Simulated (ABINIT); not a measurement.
# MnPd (Pm-3m) in ABINIT: further runs

Aim: see how the results for MnPd move with the level of theory and the settings. Levels: LDA, PBEsol. Tasks: band structure.

Everything below comes from runs of ABINIT 10.8.3 (patched build). Logs are shortened: lines on timing, memory, paths and dates and some standing lists are left out, and cuts for length are marked. The log counts tension as positive stress, the text compression.

### 1 The structure

The structure is cubic, space group Pm-3m (No. 221). The conventional cell has a = 3.110 Å, b = 3.110 Å, c = 3.110 Å, α = 90.00°, β = 90.00°, γ = 90.00°. Pd (site symmetry m-3m) has 8 Mn at 2.69 Å as nearest neighbours. Mn (site symmetry m-3m) has 8 Pd at 2.69 Å as nearest neighbours.

The cell comes from a database or a generator and needn't be the stable form of this composition.

### 2 Band structure, LDA, collinear spin, ferromagnetic start

File run.abi:

```
ndtset 2

pp_dirpath "./"
pseudos "Pd.GGA_PBE-JTH.xml, Mn.GGA_PBE-JTH.xml"

acell 3.11012508 3.11012508 3.11012508 Angstrom
rprim
     1.0000000000     0.0000000000     0.0000000000
     0.0000000000     1.0000000000     0.0000000000
     0.0000000000     0.0000000000     1.0000000000
ntypat 2
znucl 46 25
natom 2
typat 1 2
xred
     0.5000000000     0.5000000000     0.5000000000
     0.0000000000     0.0000000000     0.0000000000

ecut 31.0
pawecutdg 53.0

ixc 7

occopt 3
tsmear 0.00183747

nsppol 2
spinat
     0.0000000000     0.0000000000     0.0000000000
     0.0000000000     0.0000000000     4.0000000000

nstep 100

iomode 3
prtwf 0
prteig 0
prtebands 0
prtden1 1
prtvha1 1
prtvclmb1 1
prtpot1 1

kptopt1 1
ngkpt1 7 7 7
nshiftk1 1
shiftk1 0.0 0.0 0.0
nband1 22
tolvrs1 1.0e-9

iscf2 -2
getden2 1
nband2 28
nbdbuf2 4
tolwfr2 1.0e-11
kptopt2 -5
ndivsm2 6
prteig2 1
prtvol2 -3
kptbounds2
     0.0000000000     0.0000000000     0.0000000000
     0.0000000000     0.5000000000     0.0000000000
     0.5000000000     0.5000000000     0.0000000000
     0.0000000000     0.0000000000     0.0000000000
     0.5000000000     0.5000000000     0.5000000000
     0.0000000000     0.5000000000     0.0000000000
```

Potentials or basis: JTH PAW PBE v2.0.

Command:

```console
> abinit run.abi > log 2>&1
```

run.abo:

```text
.Version 10.8.3 of ABINIT
 DATASET    1 : space group Pm -3 m (#221); Bravais cP (primitive cubic)
================================================================================
 Values of the parameters that define the memory need for DATASET  1.
     intxc =       0    ionmov =       0      iscf =      17    lmnmax =      18
     lnmax =       6     mgfft =      30  mpssoang =       3    mqgrid =    3001
     natom =       2  nloc_mem =       2    nspden =       2   nspinor =       1
    nsppol =       2      nsym =      48    n1xccc =       1    ntypat =       2
    occopt =       3   xclevel =       1
       mpw =        1692          nfft =       27000          nkpt =          20
 PAW method is used; the additional fine FFT grid is defined by:
   mgfftf=        40    nfftf =     64000
================================================================================
================================================================================

 DATASET    2 : space group Pm -3 m (#221); Bravais cP (primitive cubic)
================================================================================
 Values of the parameters that define the memory need for DATASET  2.
     intxc =       0    ionmov =       0      iscf =      -2    lmnmax =      18
     lnmax =       6     mgfft =      30  mpssoang =       3    mqgrid =    3001
     natom =       2  nloc_mem =       2    nspden =       2   nspinor =       1
    nsppol =       2      nsym =      48    n1xccc =       1    ntypat =       2
    occopt =       3   xclevel =       1
       mpw =        1704          nfft =       27000          nkpt =          39
 PAW method is used; the additional fine FFT grid is defined by:
   mgfftf=        40    nfftf =     64000
================================================================================
================================================================================

--------------------------------------------------------------------------------
------------- Echo of variables that govern the present computation ------------
--------------------------------------------------------------------------------
 -outvars: echo values of preprocessed input variables --------
            acell      5.8772846185E+00  5.8772846185E+00  5.8772846185E+00 Bohr
              amu      1.06420000E+02  5.49380500E+01
             ecut      3.10000000E+01 Hartree
           getden1          0
           getden2          1
             iscf1         17
             iscf2         -2
              ixc           7
           jdtset        1    2
           kptopt1          1
           kptopt2         -5
         kptrlatt        7    0    0      0    7    0      0    0    7
          kptrlen1     4.11409923E+01
          kptrlen2     3.00000000E+01
            natom           2
            nband1         22
            nband2         28
           nbdbuf1          0
           nbdbuf2          4
           ndtset           2
           ndivsm1          0
           ndivsm2          6
            ngfft          30      30      30
          ngfftdg          40      40      40
             nkpt1         20
             nkpt2         39
           nspden           2
           nsppol           2
            nstep         100
             nsym          48
           ntypat           2
           occopt           3
        pawecutdg      5.30000000E+01 Hartree
        prtebands           0
           prteig1          0
           prteig2          1
           prtpot1          1
           prtpot2          0
         prtvclmb1          1
         prtvclmb2          0
           prtvha1          1
           prtvha2          0
           prtvol1          0
[... 705 lines left out ...]
  4.33E-12  5.31E-12  7.72E-12  6.07E-12  5.05E-12  4.76E-12  9.15E-12  4.95E-12
  5.85E-12  9.11E-12  4.60E-12  6.26E-12
 -2.7554E+00 -2.4579E+00 -1.4970E+00 -1.4968E+00 -1.4968E+00 -1.3254E+00
 -1.3253E+00 -1.3253E+00  7.5217E-02  1.8014E-01  1.8101E-01  2.5843E-01
[... 359 lines left out ...]
 -1.3254E+00 -1.3254E+00  1.7423E-01  2.0907E-01  2.1175E-01  2.3913E-01
  2.5625E-01  2.6856E-01  3.4463E-01  3.5029E-01  3.7712E-01  3.8628E-01
  4.0976E-01  4.4543E-01  8.5280E-01  8.5714E-01  8.6640E-01  8.7067E-01
  9.6525E-01  9.8234E-01  9.9948E-01  1.0068E+00
 Non-SCF case, kpt   39 (  0.00000  0.50000  0.00000), residuals and eigenvalues=
  8.55E-12  4.10E-12  7.64E-12  8.43E-12  9.80E-12  6.63E-12  9.43E-12  7.69E-12
  9.72E-12  8.07E-12  8.27E-12  8.04E-12  3.22E-12  6.06E-12  6.53E-12  9.84E-12
  6.69E-12  5.83E-12  7.09E-12  6.76E-12  9.39E-12  4.87E-12  4.71E-12  7.48E-12
  4.97E-12  6.73E-12  8.45E-12  3.62E-12
 -2.7552E+00 -2.4578E+00 -1.4988E+00 -1.4966E+00 -1.4966E+00 -1.3271E+00
 -1.3253E+00 -1.3253E+00  1.7046E-01  2.0756E-01  2.2223E-01  2.4263E-01
  2.4263E-01  2.7401E-01  3.4538E-01  3.4692E-01  3.7702E-01  3.7702E-01
  4.0783E-01  4.4506E-01  8.9610E-01  8.9610E-01  9.0043E-01  9.1790E-01
  9.1790E-01  9.3276E-01  9.5091E-01  9.8247E-01

--- !ResultsGS
iteration_state: {dtset: 2, }
comment   : Summary of ground state results
lattice_vectors:
- [  5.8772846,   0.0000000,   0.0000000, ]
- [  0.0000000,   5.8772846,   0.0000000, ]
- [  0.0000000,   0.0000000,   5.8772846, ]
lattice_lengths: [   5.87728,    5.87728,    5.87728, ]
lattice_angles: [ 90.000,  90.000,  90.000, ] # degrees, (23, 13, 12)
lattice_volume:   2.0301595E+02
convergence: {deltae:  0.000E+00, res2:  0.000E+00, residm:  9.999E-12, diffor:  0.000E+00, }
etotal    :  -2.33934068E+02
entropy   :   0.00000000E+00
fermie    :   3.49307805E-01
cartesian_stress_tensor: null
pressure_GPa: null
xred      :
- [  5.0000E-01,   5.0000E-01,   5.0000E-01, Pd]
- [  0.0000E+00,   0.0000E+00,   0.0000E+00, Mn]
cartesian_forces: null
force_length_stats: {min: null, max: null, mean: null, }
...

 Integrated electronic and magnetization densities in atomic spheres:
 ------------------------------------------------------------------------------------------------------------
 Radius=ratsph(iatom), smearing ratsm=  0.0000. Diff(up-dn)=approximate z local magnetic moment.
    Atom    Radius    up_density   dn_density  Total(up+dn)  Diff(up-dn)
    1 Pd   2.51165     8.683215     8.258497     16.941712     0.424718
    2 Mn   2.11192     8.438490     4.654197     13.092687     3.784293
 ------------------------------------------------------------------------------------------------------------
  Sum:                17.121704    12.912694     30.034398     4.209010
 Total magnetization (from the atomic spheres):                4.209010
 Total magnetization (exact up - dn):                          4.492985

================================================================================

 ----iterations are completed or convergence reached----

 Mean square residual over all n,k,spin=   66.393E-13; max=  99.991E-13
 reduced coordinates (array xred) for    2 atoms
       0.500000000000      0.500000000000      0.500000000000
       0.000000000000      0.000000000000      0.000000000000

 cartesian coordinates (angstrom) at end:
    1      1.55506254000000     1.55506254000000     1.55506254000000
    2      0.00000000000000     0.00000000000000     0.00000000000000
 length scales=  5.877284618517  5.877284618517  5.877284618517 bohr
              =  3.110125080000  3.110125080000  3.110125080000 angstroms
 Eigenvalues (hartree) for nkpt=  39  k points, SPIN UP:
 kpt#   1, nband= 28, wtk=  1.00000, kpt=  0.0000  0.0000  0.0000 (reduced coord)
  -2.76760   -2.60753   -1.50945   -1.50945   -1.50945   -1.47058   -1.47058   -1.47058
   0.04848    0.14976    0.14976    0.22822    0.22822    0.22822    0.28507    0.28507
   0.32002    0.32002    0.32002    0.62378    0.62378    0.62378    0.86787    0.86787
   0.91154    1.05396    1.05396    1.05396
 kpt#   2, nband= 28, wtk=  1.00000, kpt=  0.0000  0.0833  0.0000 (reduced coord)
  -2.76759   -2.60752   -1.50955   -1.50941   -1.50941   -1.47070   -1.47060   -1.47060
   0.05312    0.15171    0.15223    0.22806    0.22806    0.22960    0.28275    0.28596
   0.31554    0.31554    0.31838    0.59660    0.63357    0.63357    0.86652    0.87838
   0.93322    1.04317    1.05611    1.05611
 kpt#   3, nband= 28, wtk=  1.00000, kpt=  0.0000  0.1667  0.0000 (reduced coord)
  -2.76756   -2.60751   -1.50985   -1.50929   -1.50929   -1.47103   -1.47067   -1.47067
   0.06669    0.15742    0.15907    0.22777    0.22777    0.23368    0.27601    0.28854
   0.30399    0.30399    0.31359    0.53833    0.66095    0.66095    0.86263    0.88198
   1.00376    1.02054    1.05659    1.05659
 kpt#   4, nband= 28, wtk=  1.00000, kpt=  0.0000  0.2500  0.0000 (reduced coord)
  -2.76753   -2.60749   -1.51026   -1.50914   -1.50914   -1.47149   -1.47077   -1.47077
[... 163 lines left out ...]
 kpt#  37, nband= 28, wtk=  1.00000, kpt=  0.1250  0.5000  0.1250 (reduced coord)
  -2.76743   -2.60742   -1.51121   -1.50933   -1.50911   -1.47212   -1.47114   -1.47092
   0.16629    0.17035    0.19817    0.20665    0.22683    0.23363    0.25917    0.26688
   0.29472    0.29633    0.33674    0.34420    0.76071    0.76446    0.77592    0.79341
   0.98428    0.99003    1.03413    1.03466
 kpt#  38, nband= 28, wtk=  1.00000, kpt=  0.0625  0.5000  0.0625 (reduced coord)
  -2.76746   -2.60744   -1.51111   -1.50897   -1.50891   -1.47231   -1.47101   -1.47095
   0.15859    0.17646    0.19720    0.21839    0.23176    0.24312    0.24562    0.26222
   0.28132    0.28662    0.32561    0.33427    0.80618    0.81815    0.83176    0.83799
   0.92214    0.95202    0.97145    0.99199
 kpt#  39, nband= 28, wtk=  1.00000, kpt=  0.0000  0.5000  0.0000 (reduced coord)
  -2.76747   -2.60745   -1.51107   -1.50884   -1.50884   -1.47239   -1.47096   -1.47096
   0.15584    0.17933    0.19700    0.23134    0.23134    0.23200    0.26047    0.26047
   0.26373    0.28063    0.32352    0.33229    0.84416    0.86030    0.86030    0.87869
   0.87869    0.90741    0.92282    0.97116
 Eigenvalues (hartree) for nkpt=  39  k points, SPIN DOWN:
 kpt#   1, nband= 28, wtk=  1.00000, kpt=  0.0000  0.0000  0.0000 (reduced coord)
  -2.75537   -2.45791   -1.49685   -1.49685   -1.49685   -1.32532   -1.32532   -1.32532
   0.07056    0.17855    0.17855    0.25960    0.25960    0.25960    0.38552    0.38552
   0.42765    0.42765    0.42765    0.64966    0.64966    0.64966    0.91465    0.91465
   0.95008    1.06785    1.06785    1.06785
 kpt#   2, nband= 28, wtk=  1.00000, kpt=  0.0000  0.0833  0.0000 (reduced coord)
  -2.75537   -2.45790   -1.49698   -1.49683   -1.49683   -1.32544   -1.32532   -1.32532
   0.07522    0.18014    0.18101    0.25843    0.25843    0.26046    0.38321    0.38623
   0.42282    0.42282    0.42643    0.62519    0.66076    0.66076    0.91393    0.92227
   0.97179    1.05708    1.07095    1.07095
 kpt#   3, nband= 28, wtk=  1.00000, kpt=  0.0000  0.1667  0.0000 (reduced coord)
  -2.75534   -2.45788   -1.49735   -1.49678   -1.49678   -1.32576   -1.32532   -1.32532
   0.08881    0.18467    0.18793    0.25526    0.25526    0.26288    0.37667    0.38768
   0.41120    0.41120    0.42302    0.57208    0.69097    0.69097    0.91180    0.92185
   1.03415    1.04123    1.07543    1.07543
 kpt#   4, nband= 28, wtk=  1.00000, kpt=  0.0000  0.2500  0.0000 (reduced coord)
  -2.75531   -2.45786   -1.49785   -1.49672   -1.49672   -1.32621   -1.32533   -1.32533
[... 164 lines left out ...]
  -2.75521   -2.45778   -1.49883   -1.49692   -1.49686   -1.32698   -1.32556   -1.32548
   0.18528    0.19892    0.21371    0.23065    0.25558    0.27780    0.34069    0.36279
   0.37700    0.40790    0.41469    0.44771    0.79863    0.81048    0.81184    0.82480
   1.02106    1.02447    1.05137    1.05797
 kpt#  38, nband= 28, wtk=  1.00000, kpt=  0.0625  0.5000  0.0625 (reduced coord)
  -2.75524   -2.45780   -1.49884   -1.49667   -1.49666   -1.32707   -1.32540   -1.32538
   0.17423    0.20907    0.21175    0.23913    0.25625    0.26856    0.34463    0.35029
   0.37712    0.38628    0.40976    0.44543    0.85280    0.85714    0.86640    0.87067
   0.96525    0.98234    0.99948    1.00679
 kpt#  39, nband= 28, wtk=  1.00000, kpt=  0.0000  0.5000  0.0000 (reduced coord)
  -2.75525   -2.45781   -1.49884   -1.49659   -1.49659   -1.32710   -1.32534   -1.32534
   0.17046    0.20756    0.22223    0.24263    0.24263    0.27401    0.34538    0.34692
   0.37702    0.37702    0.40783    0.44506    0.89610    0.89610    0.90043    0.91790
   0.91790    0.93276    0.95091    0.98247

== END DATASET(S) ==============================================================
================================================================================

 -outvars: echo values of variables after computation  --------
            acell      5.8772846185E+00  5.8772846185E+00  5.8772846185E+00 Bohr
           etotal1    -2.3393406830E+02
            fcart1    -0.0000000000E+00 -0.0000000000E+00 -0.0000000000E+00
                      -0.0000000000E+00 -0.0000000000E+00 -0.0000000000E+00
           strten1     3.6477807853E-04  3.6477807853E-04  3.6477807853E-04
                       0.0000000000E+00  0.0000000000E+00  0.0000000000E+00
           xangst      1.5550625400E+00  1.5550625400E+00  1.5550625400E+00
                       0.0000000000E+00  0.0000000000E+00  0.0000000000E+00
             xred      5.0000000000E-01  5.0000000000E-01  5.0000000000E-01
                       0.0000000000E+00  0.0000000000E+00  0.0000000000E+00
 Calculation completed.
```

Run time: 3 min. Hardware: 1 thread of Arm Neoverse V1, shared host; peak memory 0.15 GiB.

What came out:

- Free energy: -6365.6703 eV
- Pressure: -10.7 GPa
- Band gap on the k mesh: none (metal or under the smearing width)
- Net moment: 4.49 μB per cell
- Site moments: Pd +0.42; Mn +3.78 μB
- Valence electrons inside the program's atomic spheres: Pd 16.94; Mn 13.09

Levels at the corners of the path, in eV from the Fermi level:
Spin up:
| point | band 17 | band 18 | band 19 | band 20 | band 21 | band 22 |
| --- | --- | --- | --- | --- | --- | --- |
| Γ | -0.80 | -0.80 | -0.80 | 7.47 | 7.47 | 7.47 |
| X | -2.33 | -1.87 | -0.70 | -0.46 | 13.47 | 13.90 |
| M | -0.52 | -0.52 | -0.15 | -0.15 | 5.37 | 5.93 |
| Γ | -0.80 | -0.80 | -0.80 | 7.47 | 7.47 | 7.47 |
| R | -1.48 | -1.48 | 6.67 | 6.85 | 6.85 | 6.85 |
| X | -2.33 | -1.87 | -0.70 | -0.46 | 13.47 | 13.90 |
Spin down:
```csv
point,band 10,band 11,band 12,band 13,band 14,band 15,band 16,band 17,band 18,band 19
Γ,-4.65,-4.65,-2.44,-2.44,-2.44,0.99,0.99,2.13,2.13,2.13
X,-3.86,-3.46,-2.90,-2.90,-2.05,-0.11,-0.07,0.75,0.75,1.59
M,-4.47,-3.38,-3.38,-1.34,-0.06,0.44,0.44,1.31,2.23,2.24
Γ,-4.65,-4.65,-2.44,-2.44,-2.44,0.99,0.99,2.13,2.13,2.13
R,-4.23,-4.23,-1.29,-1.29,-0.91,-0.91,-0.91,2.27,2.27,8.02
X,-3.86,-3.46,-2.90,-2.90,-2.05,-0.11,-0.07,0.75,0.75,1.59
```

Caveat: the PAW data sets were made with another functional, which shifts forces and pressure a little.

### 3 Band structure, PBEsol, collinear spin, ferromagnetic start

Edit run.abi of step 2 so:

```diff
@@ -20,4 +20,5 @@
 pawecutdg 53.0
+pawxcdev 0
 
-ixc 7
+ixc -116133
```

Potentials or basis: JTH PAW PBE v2.0.

Command:

```console
> abinit run.abi > log 2>&1
```

Wall time 3.7 min (1 thread of Arm Neoverse V1, shared host); peak memory 0.19 GiB.

It converged, with:

* Free energy: -6355.1443 eV
* Pressure: -5.1 GPa
* Band gap on the k mesh: none (metal or under the smearing width)
* Net moment: 4.53 μB per cell
* Site moments: Pd +0.41; Mn +3.85 μB
* Valence electrons inside the program's atomic spheres: Pd 16.94; Mn 13.07

Levels at the corners of the path, in eV from the Fermi level:
Spin up:
```csv
point,band 15,band 16,band 17,band 18,band 19,band 20,band 21,band 22,band 23,band 24
Γ,-1.89,-1.89,-0.91,-0.91,-0.91,7.40,7.40,7.40,13.94,13.94
X,-2.57,-2.57,-2.37,-2.03,-0.86,-0.52,13.28,13.88,13.88,14.29
M,-1.74,-1.69,-0.64,-0.64,-0.25,-0.25,5.36,5.82,14.12,14.12
Γ,-1.89,-1.89,-0.91,-0.91,-0.91,7.40,7.40,7.40,13.94,13.94
R,-1.70,-1.70,-1.66,-1.66,6.59,6.79,6.79,6.79,7.45,7.45
X,-2.57,-2.57,-2.37,-2.03,-0.86,-0.52,13.28,13.88,13.88,14.29
```
Spin down:
```tsv
point	band 11	band 12	band 13	band 14	band 15	band 16	band 17	band 18
Γ	-4.70	-2.49	-2.49	-2.49	1.11	1.11	2.22	2.22
X	-3.52	-2.97	-2.97	-2.11	-0.11	0.02	0.84	0.84
M	-3.43	-3.43	-1.37	-0.03	0.30	0.30	1.44	2.32
Γ	-4.70	-2.49	-2.49	-2.49	1.11	1.11	2.22	2.22
R	-4.32	-1.33	-1.33	-0.89	-0.89	-0.89	2.45	2.45
X	-3.52	-2.97	-2.97	-2.11	-0.11	0.02	0.84	0.84
```

Caveat: the PAW data sets were made with another functional, which shifts forces and pressure a little.
